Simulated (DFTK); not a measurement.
TlI under changes of volume

One of the cells (36.991 Å³/atom); the others are scaled copies at fixed shape and fractional positions:

```xyz
2
Lattice="4.1980 0.0000 0.0000 0.0000 4.1980 0.0000 0.0000 0.0000 4.1980" Properties=species:S:1:pos:R:3 pbc="T T T"
Tl    0.0000    0.0000    0.0000
I     2.0990    2.0990    2.0990
```

* Program: DFTK 0.8.2
* Functional: PBEsol
* Potentials or basis: dojo.nc.sr.pbesol.v0_4_1.standard.upf (PBEsol)
* Cutoff: 952 eV
* k mesh: 6 × 6 × 6
* Occupations: fermi-dirac, width 0.05 eV
* Spin: no spin polarisation

```tsv
volume (Å³/atom)	energy over the lowest point (meV/atom)	pressure (GPa)	gap on the mesh (eV)
34.772	0.84	0.4	1.29
35.511	0.00	-0.1	1.37
36.251	1.35	-0.5	1.45
36.991	?	?	?
37.731	9.57	-1.2	1.59
38.471	15.99	-1.5	1.65
39.211	23.69	-1.8	1.71
```

Question: What does the run at 36.991 Å³/atom give?

Answer: Energy over the lowest point 4.62 meV/atom; pressure -0.9 GPa; gap on the mesh 1.52 eV.

Worked out: A Birch-Murnaghan fit of order 3 (a polynomial in V^(-2/3)) to the other rows has its minimum at 35.41 Å³/atom with B0 = V·E''(V) = 23 GPa and B' = 5.3. It gives 4.62 meV/atom at 36.991 Å³/atom, against the run's 4.62, and -dE/dV = -0.9 GPa, against -0.9. A straight line through the other rows of the gap, of slope 3.5 eV per unit of ln V, gives 1.51 eV, against the run's 1.52.

Energies are extrapolated to zero smearing.

Caveats: spin-orbit coupling is left out, which as a rule narrows the gap of such compounds by several tenths of an eV.

A mesh can miss the band edges.

Timing: 7 timed runs behind this (PBEsol single point; inputs of 2 atoms) took 70 to 78 s of wall time each (median 73 s), on one thread of AMD EPYC 7R43 (Zen 3). Launch command: `julia --threads=1 run.jl`. The hosts were shared, so the times are rough.
